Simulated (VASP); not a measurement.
Input of a VASP 6.6.1 run:

INCAR

```
SYSTEM = TiRh
  ALGO = Normal
  EDIFF = 1E-6
  ENCUT = 520
  GGA = PE
  ISIF = 2
  ISMEAR = 1
  LASPH = .TRUE.
  LCHARG = .TRUE.
  LELF = .TRUE.
  LREAL = .FALSE.
  LWAVE = .FALSE.
  NELM = 80
  PREC = Accurate
  SIGMA = 0.2
```

Contents of TiRh.cif:

```cif
data_TiRh
_cell_length_a 2.90609541
_cell_length_b 2.90609541
_cell_length_c 3.25817257
_cell_angle_alpha 90.00000000
_cell_angle_beta 90.00000000
_cell_angle_gamma 90.00000000
_space_group_name_H-M_alt 'P4/mmm'
_space_group_name_Hall '-P 4 2'
_space_group_IT_number 123
loop_
_space_group_symop_operation_xyz
'x,y,z'
'-x,-y,-z'
'-y,x,z'
'y,-x,-z'
'-x,-y,z'
'x,y,-z'
'y,-x,z'
'-y,x,-z'
'x,-y,-z'
'-x,y,z'
'-y,-x,-z'
'y,x,z'
'-x,y,-z'
'x,-y,z'
'y,x,-z'
'-y,-x,z'
loop_
_atom_site_label
_atom_site_type_symbol
_atom_site_symmetry_multiplicity
_atom_site_Wyckoff_symbol
_atom_site_fract_x
_atom_site_fract_y
_atom_site_fract_z
_atom_site_occupancy
Rh1 Rh 1 a 0.0000000000 0.0000000000 0.0000000000 1
Ti1 Ti 1 d 0.5000000000 0.5000000000 0.5000000000 1
```

The input KPOINTS:

```
k-points
0
G
  9 9 8
  0 0 0
```

File POSCAR:

```
Rh Ti
 1.0000000000000000
     2.9060954099999998    0.0000000000000000    0.0000000000000000
     0.0000000000000000    2.9060954099999998    0.0000000000000000
     0.0000000000000000    0.0000000000000000    3.2581725700000002
 Rh  Ti 
   1   1
Cartesian
  0.0000000000000000  0.0000000000000000  0.0000000000000000
  1.4530477049999999  1.4530477049999999  1.6290862849999999
```

Potentials or basis: VASP PAW PBE potentials, release 64 (Rh_pv, Ti_pv).

Launch:

```sh
$ ase convert -i cif -o vasp TiRh.cif POSCAR
$ cat potpaw_PBE.64/Rh_pv/POTCAR potpaw_PBE.64/Ti_pv/POTCAR > POTCAR
$ mpirun -np 1 vasp_std > vasp.out
```

Q: Estimate the pressure.

A: 19.8 GPa.

Q: What does it give for the band gap on the k mesh?

A: None (metal or under the smearing width).

Stress tensor (GPa, compression positive):
```
18.72  0.00  0.00
 0.00 18.72  0.00
 0.00  0.00 22.06
```

Time and hardware: the VASP run behind this (2 atoms in its input) took 18 s on one MPI rank of Intel Xeon Platinum 8488C (Sapphire Rapids). The host was shared with other jobs.
